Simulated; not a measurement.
# Several inputs for TaAlO₄

Cell: a Materials Project structure (computed, not necessarily an observed phase), taken as it stands.

```xyz
24
Lattice="4.4747 0.0000 0.0000 0.0000 11.2854 0.0000 0.0000 0.0000 4.7596" Properties=species:S:1:pos:R:3 pbc="T T T"
Ta    2.2373    3.7448    3.5697
Ta    0.0000    1.8979    1.1899
Ta    2.2373    7.5406    1.1899
Ta    0.0000    9.3875    3.5697
Al    2.2373    0.7319    3.5697
Al    0.0000    4.9108    1.1899
Al    2.2373   10.5535    1.1899
Al    0.0000    6.3746    3.5697
O     3.2774    0.6455    2.0145
O     1.0401    4.9972    2.7451
O     3.4346    4.9972    4.3943
O     1.1972    0.6455    0.3653
O     1.1972   10.6399    2.7451
O     3.4346    6.2882    2.0145
O     1.0401    6.2882    0.3653
O     3.2774   10.6399    4.3943
O     3.4645    7.7528    4.3725
O     1.2272    9.1753    0.3871
O     3.2475    9.1753    1.9927
O     1.0102    7.7528    2.7669
O     1.0102    3.5326    0.3871
O     3.2475    2.1101    4.3725
O     1.2272    2.1101    2.7669
O     3.4645    3.5326    1.9927
```

Atoms are numbered from 1 in the order listed; like atoms form one site, named after its first atom.

Reference run. The numbers come from a DFT calculation (PBE, plane waves and PAW, scalar-relativistic, 420 eV cutoff, Γ-centred 5×2×5 k-points, Fermi–Dirac smearing 0.02 eV).

It gives V_zz (10²¹ V/m²) Ta -11.52 (η 0.55), O17 -4.06 (η 0.64), Al -0.58 (η 0.60), among others. Each of these runs changes the input as listed (caps on SCF iterations aside):

A. kpoints.mp_grid.grid: [5, 2, 5] → [3, 1, 3]
B. basis.ecutrho_ratio: not typed → 12; hamiltonian.xc: pbe → pbesol

Problem. How does each run end, and how far do the gradients move?

Solution. 

```
run    Ta V_zz (η)  O17 V_zz (η)   Al V_zz (η)  largest change of a gradient tensor, all atoms                                          note
  A  -11.43 (0.57)  -4.05 (0.65)  -0.58 (0.63)                                            0.15  converged; mesh coarser than the reference's
  B  -11.60 (0.54)  -3.92 (0.64)  -0.58 (0.62)                                            0.15                 converged; another functional
```

Several of them move the gradients by like amounts.

Run B changes basis.ecutrho_ratio, hamiltonian.xc together, so the table can't tell their shares apart.

On the reference run: At this cell the PBE pressure is 7 GPa, so with PBE the cell would grow if it were relaxed. The entry's cell may itself be off. Without spin–orbit coupling the gradients at and beside Ta can be off by some per cent, at some sites by more. With these PAW files V_zz is typically within 2 to 3 % of all-electron values, but misses above 10 % occur on Ta.

Cost: 3 timed runs behind this (inputs of 24 atoms) needed 11 to 45 s of wall time each, on one thread of Arm Neoverse V2. Launch command: `dft run input.yaml --threads 1 --pin off --max-ram 3072MiB --backend cpu --events-out ev --progress --plain --runs-dir out`. The hosts were shared, and the program was a development build.
